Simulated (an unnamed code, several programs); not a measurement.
A 5-atom cell of CsGeI3 (R3m) from a materials database, relaxed with r2SCAN in the unnamed code (plane waves, PAW): space group R3m (No. 160), trigonal; a = 8.458 Å, c = 10.967 Å in the conventional setting, 45.30 Å³ an atom. Cs is surrounded by 12 I at 4.23–4.45 Å; Ge is surrounded by 6 I at 2.74–3.40 Å; I is surrounded by 2 Ge at 2.74–3.40 Å and 4 Cs at 4.23–4.45 Å. The cell was then scaled with its shape and fractional coordinates held, which makes it stiffer than a relaxed compression. (Simulation; spin polarisation is off.)

| V (Å³/atom) | E (meV/atom) |
| --- | --- |
| 42.582 | 10.15 |
| 45.300 | 0.00 |
| 46.659 | 2.14 |
| 48.018 | 8.13 |

**Question.** Pass a cubic E = c₀ + c₁u + c₂u² + c₃u³, with u = V − 45.640 Å³, through these points.

**Answer.** c₀ = 0.13, c₁ = +0.806, c₂ = 1.188, c₃ = -0.0478 (meV and Å³).

**Question.** Where is the minimum, and what bulk modulus follows?

**Answer.** dE/du = 0 at u = -0.333, so V₀ = 45.31 Å³. B = V₀ d²E/dV² = 45.31 × (2c₂ + 6c₃u) = 45.31 × 2.472 = 112 meV/Å³, and 1 meV/Å³ is 0.16022 GPa: 18 GPa. A third-order Birch-Murnaghan fit to all five points gives 45.30 Å³ and 18 GPa.

**Question.** Predict the energy and the pressure at the withheld volume, 43.941 Å³.

**Answer.** With u = -1.699: E ≈ 2.42 meV and P = −dE/dV ≈ +0.58 GPa. The run gives 2.40 meV and, from its stress, +0.58 GPa.

Run times: 5 of the runs behind this (r2SCAN single point; inputs of 5 atoms) took 24 to 26 s of wall time each (median 25 s), on 2 threads of Arm Neoverse V1. Launch command: `dft run input.yaml --threads 2 --pin off --max-ram 3686MiB --backend cpu --events-out ev --progress --plain --runs-dir out`. The hosts were shared with other jobs. The unnamed code was a development build.
